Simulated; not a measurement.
**MnV: enthalpy against pressure**

MnV, Pm-3m, a = 2.837 Å. The structure is a COD entry; whether it is the stable form wasn't checked. The program: PBEsol, PAW, 420 eV, Γ-centred 14×14×14 mesh on 2 atoms, Gaussian smearing 0.10 eV; no spin polarisation. Cell and atoms are relaxed at each pressure, and no other structure is tried, so the rows at high pressure may lie past a change of phase. y is the enthalpy over the state at zero pressure; there V0 = 11.417 Å³/atom. The pressures are the targets, met within 0.06 GPa.

| P (GPa) | y (eV/atom) |
| --- | --- |
| -2.0 | -0.1431 |
| 0.0 | 0.0000 |
| 2.0 | 0.1420 |
| 5.0 | ? |
| 10.0 | 0.7001 |
| 20.0 | 1.3775 |
| 40.0 | 2.6766 |

Question: Fit y = c1 P + c2 P² + c3 P³ to the other rows, say what c1 and c2 mean, and predict the missing value.

Answer: Least squares on the rows shown. y = 0.071259 P − 0.00012987 P² + 5.3182×10⁻⁷ P³. Since dH/dP = V, c1 is V0: 0.071259 eV/GPa × 160.2 = 11.416 Å³ against 11.417; c2 = −V0/(2B0) gives B0 = 274 GPa, where a Birch–Murnaghan fit to the volumes of the same runs (not shown) gives 265 GPa. At P = 5.0 the fit asked for gives 0.3531 eV/atom. The run gave 0.3531 eV/atom, the same to the digits shown.

Time and hardware: 7 of the runs behind this (inputs of 2 atoms) took 3.1 to 14 s of wall time each (median 10 s), on 1 to 4 threads of Arm Neoverse V1 (where recorded). Of these: PBEsol cell relaxation, 3.1 s on 4 threads. Some hosts were shared, and the program was a development build.
